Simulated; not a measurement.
**BaSn2: frozen-core PAW against all-electron methods**

```
Ba Sn
1.0
     4.71383    0.00000    0.00000
    -2.35691    4.08229    0.00000
     0.00000    0.00000    5.64353
Ba Sn
1 2
Direct
  0.00000 0.00000 0.50000
  0.66667 0.33333 0.89831
  0.33333 0.66667 0.10169
```

Atom numbers follow the list: Ba1, Sn2, Sn3.

The cell is the one relaxed in the Materials Project (mp-567510), not relaxed further here; entries there can be hypothetical.

No spin–orbit coupling, which matters for the heavy atoms here.

Levels of theory: DFT, PBEsol, PAW with the program's default frozen-core files, scalar-relativistic; DFT, PBEsol, all-electron PAW with datasets made for the crystal, scalar-relativistic; DFT, PBEsol, all-electron LAPW, scalar-relativistic.

For PAW: a Γ-centred 10×10×7 k mesh, Fermi–Dirac smearing of 0.05 eV, cutoff 420 eV, no spin polarisation; the PAW files were made with PBE, and the program remakes their frozen cores for this functional. The crystal-made all-electron datasets (AE datasets) take a cutoff of 240 eV at this cell. LAPW targets a basis error of 1 meV/atom. The runs share mesh, smearing and spin set-up. Plane-wave (PAW) pressures include the program's estimate of the Pulay term.

Stress and pressure are positive in compression.

Spin–orbit coupling is left out, which moves gradients at and beside heavy atoms by some per cent and at worst by a factor of two.

In a metal, gradients converge slowly with the k mesh: the values move by tens of per cent from one mesh to another, at times in sign, so only the comparison on one mesh counts.

Levels count from the Fermi level.

```tsv
quantity	PAW	AE datasets	LAPW
pressure (GPa)	-1.59	-1.59	-1.59
stress xx (GPa)	-1.45	-1.45	-1.45
stress zz (GPa)	-1.86	-1.86	-1.86
force on Sn2, z (eV/Å)	-0.067	-0.067	-0.067
highest filled level at L (eV)	-2.105	-2.106	-2.106
lowest empty level at L (eV)	0.863	0.864	0.864
highest filled level at Γ (eV)	-1.242	-1.242	-1.242
lowest empty level at Γ (eV)	0.226	0.226	0.226
field gradient Vzz at Ba1 (10²¹ V/m²)	3.36	3.38	–
field gradient Vzz at Sn2 (10²¹ V/m²)	-6.67	-6.57	–
```

PAW's pressure differs from the LAPW value by about 0.01 GPa or less.

Time and hardware: 3 timed runs behind this (inputs of 3 atoms) needed 35 s to 1.8 min of wall time each, on one thread of Arm Neoverse V2. Launch command: `dft run input.yaml --threads 1 --pin off --max-ram 4096MiB --backend cpu --events-out ev --progress --plain --runs-dir out`. The hosts were shared with other jobs. The program was a development build.
